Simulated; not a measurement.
TiSi under changes of volume

One of the cells (14.630 Å³/atom); the others are scaled copies at fixed shape and fractional positions:

```
CELL_PARAMETERS angstrom
1.81618 -2.11762 0.00000
1.81618 2.11762 0.00000
0.00000 0.00000 3.80393
ATOMIC_POSITIONS crystal
Ti 0.50000 0.50000 0.00000
Si 0.00000 0.00000 0.50000
```

The cell comes from a database or a generator and needn't be the stable form of this composition.

| Item | Value |
| --- | --- |
| Program | unnamed code |
| Functional | PBE |
| Potentials or basis | JTH PAW |
| Cutoff | 1230 eV (not typed: the program's choice for these potentials) |
| k mesh | 10 × 10 × 7 |
| Occupations | fermi-dirac, width 0.05 eV |
| Spin | no spin polarisation |

| volume (Å³/atom) | energy over the lowest point (meV/atom) | pressure (GPa) |
| --- | --- | --- |
| 13.752 | ? | ? |
| 14.045 | 11.81 | 6.4 |
| 14.337 | 3.10 | 3.2 |
| 14.630 | 0.00 | 0.3 |
| 14.922 | 1.96 | -2.4 |
| 15.215 | 8.50 | -4.7 |
| 15.508 | 19.17 | -6.9 |

Problem. What does the run at 13.752 Å³/atom give?

Solution. Energy over the lowest point 26.66 meV/atom; pressure 9.9 GPa.

Worked out: A Birch-Murnaghan fit of order 3 (a polynomial in V^(-2/3)) to the other rows has its minimum at 14.66 Å³/atom with B0 = V·E''(V) = 138 GPa and B' = 4.2 at fixed shape and positions, which overstates the stiffness. It gives 26.80 meV/atom at 13.752 Å³/atom, against the run's 26.66, and -dE/dV = 10.0 GPa, against 9.9.

Energies are extrapolated to zero smearing.

Cost: 7 timed runs behind this (PBE single point; inputs of 2 atoms) needed 7.2 to 12 s of wall time each (median 7.4 s), on 2 threads of Arm Neoverse V1. Launch command: `dft run input.yaml --threads 2 --pin off --max-ram 5632MiB --backend cpu --events-out ev --progress --plain --runs-dir out`. The hosts were shared with other jobs. The program was a development build.
